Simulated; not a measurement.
A relaxation computed with an electronic-structure code, from input to last step.

```yaml
crystal:
  lattice:
    - [2.70515, 1.5618190807, 4.7925]
    - [-2.70515, 1.5618190807, 4.7925]
    - [0.0, -3.1236381614, 4.7925]
  atoms:
    - { symbol: In, position: [0.0, 0.0, 0.0] }
    - { symbol: In, position: [0.5, 0.5, 0.5] }
    - { symbol: F, position: [0.8584, 0.6416, 0.25] }
    - { symbol: F, position: [0.25, 0.8584, 0.6416] }
    - { symbol: F, position: [0.6416, 0.25, 0.8584] }
    - { symbol: F, position: [0.1416, 0.3584, 0.75] }
    - { symbol: F, position: [0.75, 0.1416, 0.3584] }
    - { symbol: F, position: [0.3584, 0.75, 0.1416] }
basis:
  ecutwfc: 420
kpoints:
  mp_grid: { grid: [6, 6, 6] }
hamiltonian:
  xc: pbe
scf:
  occupations: { method: gaussian, width: 0.02 }
output:
  forces: true
  stress: true
  eigenvalues: true
relax:
  adjacent_minimum: "off"
  f_tol: 0.01
  max_steps: 40
```

```bash
dft run input.yaml --threads 2 --pin off --max-ram 5120MiB --backend cpu --events-out ev --progress --plain --runs-dir out
```

The calculation used an electronic-structure code, DFT PBE, scalar-relativistic, plane waves, PAW.

Of 5 frames 4 are shown, positions in Å and forces in eV/Å; the SCF threshold varies from step to step.

```xyz
8
Lattice="2.7052 1.5618 4.7925 -2.7052 1.5618 4.7925 0.0000 -3.1236 4.7925" Properties=species:S:1:pos:R:3:forces:R:3 pbc="T T T" step=1 free_energy_over_end_meV_per_atom=20.42
In    0.0000    0.0000    0.0000    0.0000    0.0000    0.0000
In    0.0000    0.0000    7.1887    0.0000    0.0000    0.0000
F     0.5865    1.5618    8.3869    0.3755    0.0000    0.0000
F    -1.6458   -0.2730    8.3869   -0.1878    0.3252    0.0000
F     1.0593   -1.2888    8.3869   -0.1878   -0.3252    0.0000
F    -0.5865   -1.5618    5.9906   -0.3755    0.0000    0.0000
F     1.6458    0.2730    5.9906    0.1878   -0.3252    0.0000
F    -1.0593    1.2888    5.9906    0.1878    0.3252    0.0000
8
Lattice="2.7052 1.5618 4.7925 -2.7052 1.5618 4.7925 0.0000 -3.1236 4.7925" Properties=species:S:1:pos:R:3:forces:R:3 pbc="T T T" step=2 free_energy_over_end_meV_per_atom=5.08
In    0.0000    0.0000    0.0000    0.0000    0.0000    0.0000
In    0.0000    0.0000    7.1887    0.0000    0.0000    0.0000
F     0.6567    1.5618    8.3869    0.2004    0.0000    0.0000
F    -1.6809   -0.2122    8.3869   -0.1002    0.1735    0.0000
F     1.0242   -1.3496    8.3869   -0.1002   -0.1735    0.0000
F    -0.6567   -1.5618    5.9906   -0.2004    0.0000    0.0000
F     1.6809    0.2122    5.9906    0.1002   -0.1735    0.0000
F    -1.0242    1.3496    5.9906    0.1002    0.1735    0.0000
8
Lattice="2.7052 1.5618 4.7925 -2.7052 1.5618 4.7925 0.0000 -3.1236 4.7925" Properties=species:S:1:pos:R:3:forces:R:3 pbc="T T T" step=3 free_energy_over_end_meV_per_atom=0.29
In    0.0000    0.0000    0.0000    0.0000    0.0000    0.0000
In    0.0000    0.0000    7.1887    0.0000    0.0000    0.0000
F     0.7379    1.5618    8.3869   -0.0503    0.0000    0.0000
F    -1.7215   -0.1419    8.3869    0.0251   -0.0436    0.0000
F     0.9836   -1.4200    8.3869    0.0251    0.0436    0.0000
F    -0.7379   -1.5618    5.9906    0.0503    0.0000    0.0000
F     1.7215    0.1419    5.9906   -0.0251    0.0436    0.0000
F    -0.9836    1.4200    5.9906   -0.0251   -0.0436    0.0000
8
Lattice="2.7052 1.5618 4.7925 -2.7052 1.5618 4.7925 0.0000 -3.1236 4.7925" Properties=species:S:1:pos:R:3:forces:R:3 pbc="T T T" step=5 free_energy_over_end_meV_per_atom=0.00
In    0.0000    0.0000    0.0000    0.0000    0.0000    0.0000
In    0.0000    0.0000    7.1887    0.0000    0.0000    0.0000
F     0.7230    1.5618    8.3869   -0.0010    0.0000    0.0000
F    -1.7141   -0.1548    8.3869    0.0005   -0.0009    0.0000
F     0.9911   -1.4070    8.3869    0.0005    0.0009    0.0000
F    -0.7230   -1.5618    5.9906    0.0010    0.0000    0.0000
F     1.7141    0.1548    5.9906   -0.0005    0.0009    0.0000
F    -0.9911    1.4070    5.9906   -0.0005   -0.0009    0.0000
```

It took 22 s on 2 threads of Arm Neoverse V1, on a shared host, peak memory 0.46 GiB.